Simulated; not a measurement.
## What DFT gives for SrGa$_{2}$H$_{2}$

```xyz
5
Lattice="2.1836 3.7821 0.0000 -2.1836 3.7821 0.0000 0.0000 0.0000 4.6712" Properties=species:S:1:pos:R:3 pbc="T T T"
Ga   -0.0002    2.5215    2.1749
Ga    0.0002    5.0426    2.4963
H    -0.0002    2.5215    0.4984
H     0.0002    5.0426    4.1727
Sr    0.0000    0.0000    0.0000
```

Level: PBE, no spin polarisation; 420 eV; 9×9×7 Γ-centred mesh; fermi-dirac occupations (width 0.1 eV); the program, fixed geometry.

Q: Which atom feels the largest force, and which way?

A: The largest is on H3 (and as large on other atoms): 0.18 eV/Å, components (0.00, 0.00, -0.18). It makes 180° with the line to a nearest neighbour, Ga1 at 1.68 Å, pointing away from it.

Q: Give the Bader charges.

A: Bader charges in e: Sr +1.41, Ga -0.17, H -0.54. In the mean Sr gives up most and H takes most.

Q: What happens at the Fermi level?

A: It is a metal, with about 0.13 states/eV a cell as the mean within 0.25 eV of the Fermi level, mostly Ga p (80 %).

Q: What do density and ELF say about some of the short contacts?

A: Ga–H at 1.68 Å: least valence density 0.59 e/Å³ and ELF 0.50 there. Sr–H at 2.57 Å: least valence density 0.12 e/Å³ and ELF 0.08 there. These are pseudo-fields; inside the PAW spheres they differ from the all-electron ones.

Origin: a database entry at a rescaled volume.

It took 45 s on 1 thread of Intel(R) Xeon(R) 6975P-C (Granite Rapids), on a shared host, peak memory 0.58 GiB, starting from a saved density. The time holds forces, stress, Bader, DOS, bands, ELF.
